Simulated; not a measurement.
**NiI2: equation of state with LDA**

The system is NiI2.

```
I Ni
1.0
     1.94600    1.12352    6.54467
    -1.94600    1.12352    6.54467
     0.00000   -2.24705    6.54467
I Ni
2 1
Direct
  0.75000 0.75000 0.75000
  0.25000 0.25000 0.25000
  0.00000 0.00000 0.00000
```

* Program: an electronic-structure code
* Task: equation of state
* Functional: LDA
* Potentials or basis: all-electron LAPW, scalar-relativistic
* Basis error allowed: 0.002 eV/atom
* k mesh: 8 × 8 × 8
* Occupations: fermi-dirac, width 0.05 eV
* Spin: collinear spin, ferromagnetic start
* Starting moments: [0.0, 0.0, 1.0] μB

```
Equilibrium volume : outside the volumes run
```

Energy against volume, from the lowest point:
```
volume (Å³/atom)  energy (meV/atom)
          26.901               0.00
          27.473              15.32
          28.046              32.66
          28.618              51.82
          29.191              72.77
          29.763              95.29
          30.335             119.21
```

All runs of the series together: 2.9 min on 4 threads of AMD EPYC 7R43 64-Core Processor (Zen 3), on a shared host.

The run has no spin-orbit coupling, so splittings on I are missing.
